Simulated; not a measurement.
# MgAu (Pm-3m): notebook

The runs below take MgAu through single point, equation of state, with r2SCAN.

Everything below comes from runs of the program. Logs are shortened: lines on timing, memory, paths and dates and some standing lists are left out, and cuts for length are marked.

### 1 The crystal as given

Symmetry: Pm-3m, No. 221, cubic system. The conventional cell has a = 3.259 Å, b = 3.259 Å, c = 3.259 Å, α = 90.00°, β = 90.00°, γ = 90.00°. Au (site symmetry m-3m) has 8 Mg at 2.82 Å as nearest neighbours. Mg (site symmetry m-3m) is surrounded by 8 Au at 2.82 Å.

### 2 Single point, r2SCAN, 16.27 Å³/atom (volume scaled by 0.94)

input.yaml reads:

```yaml
crystal:
  lattice:
    - [3.1924711283, 0.0, 0.0]
    - [0.0, 3.1924711283, 0.0]
    - [0.0, 0.0, 3.1924711283]
  atoms:
    - { symbol: Au, position: [0.0, 0.0, 0.0] }
    - { symbol: Mg, position: [0.5, 0.5, 0.5] }
hamiltonian:
  xc: r2scan
  pseudopotentials: { kind: paw }
kpoints:
  mp_grid: { grid: [8, 8, 8] }
scf:
  occupations: { method: fermi_dirac, width: 0.05 }
output:
  forces: true
  stress: true
  eigenvalues: true
```

Potentials or basis: built-in PAW.

On the command line:

```sh
$ dft run input.yaml --threads 2 --pin off --max-ram 5632MiB --backend cpu --events-out ev --progress --plain --runs-dir out
```

The log of the run:

```text
Warning: RAYON_NUM_THREADS=2 ignored (pool sized by the plan → 2); use --threads N
Engine: dft, aarch64-unknown-linux-gnu
Pseudopotentials: kind: paw
Pseudopotential: Au, paw, valence charge 19, recommended cutoff 500 eV (meta_gga), Au.paw
Pseudopotential: Mg, paw, valence charge 10, recommended cutoff 500 eV (meta_gga), Mg.paw
Functional definition: r2SCAN
  parameter k0 = 0.174
  parameter k1 = 0.065
  parameter a1 = 4.9479
  exchange = r2scan_x(k0 = k0, k1 = k1, a1 = a1)
  correlation = r2scan_c
Crystal: 2 atoms, lattice volume = 32.537 Å³
Basis set: ecut = 500 eV, 799 PW (Γ), exchange–correlation on 96×96×96 points (64 copies of the dense FFT grid, shifted against one another)
Bands: 19, of which v1, the nominal top of the filled ones, is band 15 counted from 1 (14 counted from 0)
Symmetry: 48 space group operations
Space group: Pm-3m (ITA 221), of the structure as read, at distance tolerance 3.2e-5 Å
k-points: 35 of 512
Non-local potential: Au, projectors of the file, l = 0: 3, l = 1: 2, l = 2: 2, l = 3: 1
Non-local potential: Mg, projectors of the file, l = 0: 3, l = 1: 2, l = 2: 1
PAW form: soft (Blöchl's): semilocal exchange-correlation on the pseudo side does not see the compensation charge
PAW frozen core: Au, regenerated for the run's functional (the file was generated under x = pbe(κ = 0.804, μ = 0.2195149727645171), c = pbe(β = 0.06672455060314922))
PAW frozen core: Mg, regenerated for the run's functional (the file was generated under x = pbe(κ = 0.804, μ = 0.2195149727645171), c = pbe(β = 0.06672455060314922))
PAW one-centre angular grid: Au, 590 points (default); XC on 160 Gauss nodes
PAW one-centre angular grid: Mg, 302 points (default); XC on 224 Gauss nodes
Initial density: superposition of atomic densities (neutral atoms: chi_scale 0, normalization atom), corrected by the library's trained network
Initial wavefunctions: pseudopotential atomic-orbital guess
Functional: x = r2scan, c = r2scan; τ floored in thin density (d = 2e-4 eV/Å³)
SCF iter   1: F=—  HF=-15091.040031 eV  |F-HF|=—  |Δ(HF+E_count)|=         —  Δρ=1.10e-2  dr2=4.40e-2  dr2_τ=1.45e-2  ethr=1.77e-3  ⟨swp⟩=5.2  Hψ=2897  notcnv=0
preconditioner: auto → none  [metal: Δε(μ)=0.053 eV  Ē_g=12.280 eV  σ=0.050 eV  W_gap=0.25  n_scr=6 (ndim 8)  ℏωp=23.5 eV  f_vac=0.000  D(μ)=1.10/eV (n_scr^D=6)  sad-step TF]
SCF iter   2: F=—  HF=-15091.060890 eV  |F-HF|=—  |Δ(HF+E_count)|=   2.09e-2  Δρ=4.75e-3  dr2=1.07e-2  dr2_τ=7.03e-4  ethr=1.52e-4  ⟨swp⟩=2.9  Hψ=1541  notcnv=0  defer=13
SCF iter   3: F=—  HF=-15091.059856 eV  |F-HF|=—  |Δ(HF+E_count)|=   1.03e-3  Δρ=1.63e-3  dr2=6.77e-4  dr2_τ=1.54e-4  ethr=3.70e-5  ⟨swp⟩=2.0  Hψ=1016  notcnv=0  defer=13
SCF iter   4: F=—  HF=-15091.059909 eV  |F-HF|=—  |Δ(HF+E_count)|=   5.34e-5  Δρ=3.89e-4  dr2=9.27e-5  dr2_τ=1.44e-5  ethr=2.33e-6  ⟨swp⟩=2.0  Hψ=1142  notcnv=0  defer=13
SCF iter   5: F=—  HF=-15091.059918 eV  |F-HF|=—  |Δ(HF+E_count)|=   8.61e-6  Δρ=1.09e-4  dr2=3.72e-6  dr2_τ=1.95e-7  ethr=3.20e-7  ⟨swp⟩=2.0  Hψ=866  notcnv=0  defer=13
SCF iter   6: F=—  HF=-15091.059921 eV  |F-HF|=—  |Δ(HF+E_count)|=   3.39e-6  Δρ=2.08e-5  dr2=2.29e-7  dr2_τ=8.99e-9  ethr=1.28e-8  ⟨swp⟩=2.7  Hψ=1125  notcnv=0  defer=13
SCF iter   7: F=-15091.059921 eV  HF=-15091.059921 eV  |F-HF|=1.18e-9  |Δ(HF+E_count)|=   7.77e-8  Δρ=2.05e-6  dr2=1.29e-9  dr2_τ=4.24e-11  ethr=3.45e-10  ⟨swp⟩=6.6  Hψ=2780  notcnv=0
SCF 1 converged in 7 iterations: F = -15091.059921 eV  dr2 = 1.29e-9
SCF converged after 7 iterations
Free energy (F): -15091.059921 eV
Harris-Foulkes:  -15091.059921 eV  (|F-HF|=1.18e-9)
Internal energy: -15091.051755 eV  (E = F + TS)
E sigma→0 (E₀):  -15091.055838 eV
Entropy (-TS):   -0.008166 eV (-4.083 meV/atom)
Fermi energy:    15.325575 eV
--- Per-component energies (eV) ---
  E_band       = -611.923832
  E_kinetic    = 683.652252
  E_local      = -3343.311174  (includes V_loc(G=0)·N_el)
  E_nonlocal   = 168.250196
  E_hartree    = 1311.099494
  E_xc         = -247.760428
  E_vxc        = -351.129379  (∫ρ·V_xc dr)
  E_paw        = -10025.670246  (= ΣΔE_a)
  E_vpaw       = -416.192174  (= ΣTr[D̂ρ^β])
  E_aug_tail   = 0.000704  (compensation charges beyond the density's cutoff)
  E_vtau       = 24.606744  (kinetic-family band-sum trace: ∫τ·v_τ [+ j·A + Jᵃ·Aᵃ] dr)
  E_ewald      = -3637.110022
  E_core_change = -0.202532  (= ΣΔE_core)
  E_smearing   = -0.008166  (= −TS)
  E_closure    = 0.000000  (closes the sum)
  Σ components = -15091.059921   (vs F -15091.059921, Δ=0.00e0)
--- Forces (eV/Å), atoms counted from 1 ---
  atom   1  Au    -0.00000000     0.00000000     0.00000000
  atom   2  Mg     0.00000000    -0.00000000     0.00000000
  max |Σ_I F_I| component: 2.18e-29 eV/Å
--- Stress (GPa, compression-positive) ---
        8.422865       0.000000       0.000000
        0.000000       8.422865       0.000000
        0.000000       0.000000       8.422865
  P = ⅓ Tr σ = 8.4229 GPa (84.229 kbar)
--- Band table (eV; the first three rows and the last of 35) ---
  k-point 0: bands = ["-93.1026", "-63.2321", "-43.9202", "-43.9202", "-43.9202", "-28.3303", "-28.3303", "-28.3303", "5.3784", "8.9314", "8.9314", "11.0110", "11.0110", "11.0110", "21.4211", "21.4211", "21.4211", "25.1135", "25.1135"]
  k-point 1: bands = ["-93.1024", "-63.2320", "-43.9258", "-43.9197", "-43.9197", "-28.3332", "-28.3302", "-28.3302", "5.6539", "8.9788", "9.0683", "10.8775", "10.8775", "11.0259", "19.5359", "21.7920", "21.7920", "24.8337", "26.0909"]
  k-point 2: bands = ["-93.1021", "-63.2317", "-43.9392", "-43.9186", "-43.9186", "-28.3404", "-28.3299", "-28.3299", "6.4071", "9.0964", "9.4643", "10.5772", "10.5772", "11.0624", "16.7092", "22.7659", "22.7659", "24.1846", "26.8166"]
  k-point 34: bands = ["-93.0999", "-63.2292", "-43.9516", "-43.9516", "-43.9516", "-28.3464", "-28.3464", "-28.3464", "8.8375", "8.8375", "8.8375", "11.9089", "11.9089", "17.4320", "17.4320", "17.4320", "18.5925", "21.5025", "22.3120"]
```

Wall time 1.4 s (2 threads of Arm Neoverse V2, shared host); peak memory 0.35 GiB.

What came out:

| Item | Value |
| --- | --- |
| Free energy | -15091.0599 eV |
| Pressure | 8.4 GPa |
| Band gap on the k mesh | none (metal or under the smearing width) |

Caveat: the PAW data sets come from PBE, with cores solved anew for the run's functional, which leaves a small shift of forces and pressure.

### 3 Single point, r2SCAN, 16.61 Å³/atom (volume scaled by 0.96)

Changes to input.yaml since step 2:

```diff
@@ -2,5 +2,5 @@
   lattice:
-    - [3.1924711283, 0.0, 0.0]
-    - [0.0, 3.1924711283, 0.0]
-    - [0.0, 0.0, 3.1924711283]
+    - [3.2149540601, 0.0, 0.0]
+    - [0.0, 3.2149540601, 0.0]
+    - [0.0, 0.0, 3.2149540601]
   atoms:
```

Potentials or basis: built-in PAW.

On the command line:

```sh
$ dft run input.yaml --threads 2 --pin off --max-ram 5632MiB --backend cpu --events-out ev --progress --plain --runs-dir out
```

Run time: 1.4 s. Hardware: 2 threads of Arm Neoverse V2, shared host; peak memory 0.35 GiB.

It converged, with:

* Free energy: -15091.0906 eV
* Pressure: 5.8 GPa
* Band gap on the k mesh: none (metal or under the smearing width)

Caveat: the PAW data sets come from PBE, with cores solved anew for the run's functional, which leaves a small shift of forces and pressure.

### 4 Single point, r2SCAN, 16.96 Å³/atom (volume scaled by 0.98)

Changes to input.yaml since step 3:

```diff
@@ -2,5 +2,5 @@
   lattice:
-    - [3.2149540601, 0.0, 0.0]
-    - [0.0, 3.2149540601, 0.0]
-    - [0.0, 0.0, 3.2149540601]
+    - [3.2371268577, 0.0, 0.0]
+    - [0.0, 3.2371268577, 0.0]
+    - [0.0, 0.0, 3.2371268577]
   atoms:
```

On the command line:

```sh
$ dft run input.yaml --threads 2 --pin off --max-ram 5632MiB --backend cpu --events-out ev --progress --plain --runs-dir out
```

It took 1.4 s on 2 threads of Arm Neoverse V2, shared host; peak memory 0.35 GiB.

The run converged. Its results:

- Free energy: -15091.1105 eV
- Pressure: 3.5 GPa
- Band gap on the k mesh: none (metal or under the smearing width)

Caveat: the PAW data sets come from PBE, with cores solved anew for the run's functional, which leaves a small shift of forces and pressure.

### 5 Single point, r2SCAN, 17.31 Å³/atom

Changes to input.yaml since step 4:

```diff
@@ -2,5 +2,5 @@
   lattice:
-    - [3.2371268577, 0.0, 0.0]
-    - [0.0, 3.2371268577, 0.0]
-    - [0.0, 0.0, 3.2371268577]
+    - [3.259, 0.0, 0.0]
+    - [0.0, 3.259, 0.0]
+    - [0.0, 0.0, 3.259]
   atoms:
@@ -19 +19,5 @@
   eigenvalues: true
+  write_density: true
+  write_potential: true
+  elf: true
+  volumetric_format: npy
```

On the command line:

```sh
$ dft run input.yaml --threads 2 --pin off --max-ram 5632MiB --backend cpu --events-out ev --progress --plain --runs-dir out
```

Run time: 1.7 s. Hardware: 2 threads of Arm Neoverse V2, shared host; peak memory 0.36 GiB.

The run converged. Its results:

| Item | Value |
| --- | --- |
| Free energy | -15091.1209 eV |
| Pressure | 1.4 GPa |
| Band gap on the k mesh | none (metal or under the smearing width) |

Caveat: the PAW data sets come from PBE, with cores solved anew for the run's functional, which leaves a small shift of forces and pressure.

### 6 Single point, r2SCAN, 17.65 Å³/atom (volume scaled by 1.02)

Changes to input.yaml since step 5:

```diff
@@ -2,5 +2,5 @@
   lattice:
-    - [3.259, 0.0, 0.0]
-    - [0.0, 3.259, 0.0]
-    - [0.0, 0.0, 3.259]
+    - [3.2805834105, 0.0, 0.0]
+    - [0.0, 3.2805834105, 0.0]
+    - [0.0, 0.0, 3.2805834105]
   atoms:
@@ -19,5 +19 @@
   eigenvalues: true
-  write_density: true
-  write_potential: true
-  elf: true
-  volumetric_format: npy
```

Potentials or basis: built-in PAW.

On the command line:

```sh
$ dft run input.yaml --threads 2 --pin off --max-ram 5632MiB --backend cpu --events-out ev --progress --plain --runs-dir out
```

Wall time 1.4 s (2 threads of Arm Neoverse V2, shared host); peak memory 0.35 GiB.

It converged, with:

| Quantity | Value |
| --- | --- |
| Free energy | -15091.1229 eV |
| Pressure | -0.4 GPa |
| Band gap on the k mesh | none (metal or under the smearing width) |

Caveat: the PAW data sets come from PBE, with cores solved anew for the run's functional, which leaves a small shift of forces and pressure.

### 7 Single point, r2SCAN, 18.00 Å³/atom (volume scaled by 1.04)

Changes to input.yaml since step 6:

```diff
@@ -2,5 +2,5 @@
   lattice:
-    - [3.2805834105, 0.0, 0.0]
-    - [0.0, 3.2805834105, 0.0]
-    - [0.0, 0.0, 3.2805834105]
+    - [3.301886497, 0.0, 0.0]
+    - [0.0, 3.301886497, 0.0]
+    - [0.0, 0.0, 3.301886497]
   atoms:
```

On the command line:

```sh
$ dft run input.yaml --threads 2 --pin off --max-ram 5632MiB --backend cpu --events-out ev --progress --plain --runs-dir out
```

Wall time 1.8 s (2 threads of Arm Neoverse V2, shared host); peak memory 0.36 GiB.

Results (log left out):

```
Free energy            : -15091.1174 eV
Pressure               : -2.1 GPa
Band gap on the k mesh : none (metal or under the smearing width)
```

Caveat: the PAW data sets come from PBE, with cores solved anew for the run's functional, which leaves a small shift of forces and pressure.

### 8 Single point, r2SCAN, 18.35 Å³/atom (volume scaled by 1.06)

Changes to input.yaml since step 7:

```diff
@@ -2,5 +2,5 @@
   lattice:
-    - [3.301886497, 0.0, 0.0]
-    - [0.0, 3.301886497, 0.0]
-    - [0.0, 0.0, 3.301886497]
+    - [3.3229181883, 0.0, 0.0]
+    - [0.0, 3.3229181883, 0.0]
+    - [0.0, 0.0, 3.3229181883]
   atoms:
@@ -19 +19,5 @@
   eigenvalues: true
+  write_density: true
+  write_potential: true
+  elf: true
+  volumetric_format: npy
```

On the command line:

```sh
$ dft run input.yaml --threads 2 --pin off --max-ram 5632MiB --backend cpu --events-out ev --progress --plain --runs-dir out
```

Run time: 2.2 s. Hardware: 2 threads of Arm Neoverse V2, shared host; peak memory 0.37 GiB.

It converged, with:

```yaml
Free_energy: -15091.1052 eV
Pressure: -3.5 GPa
Band_gap_on_the_k_mesh: none (metal or under the smearing width)
```

Caveat: the PAW data sets come from PBE, with cores solved anew for the run's functional, which leaves a small shift of forces and pressure.

### 9 Equation of state, r2SCAN

Potentials or basis: built-in PAW.

This step only gathers the single runs of the series.

What came out:

* Equilibrium volume: 17.57 Å³/atom
* Bulk modulus: 91 GPa
* Pressure derivative of the bulk modulus: 5.0

Energy against volume, from the lowest point:
```csv
volume (Å³/atom),energy (meV/atom)
16.269,31.49
16.615,16.18
16.961,6.21
17.307,1.00
17.653,0.00
17.999,2.75
18.345,8.84
```

Caveat: the PAW data sets were made with another functional, which shifts forces and pressure a little. Spin-orbit coupling is left out, which matters for the levels of Au.
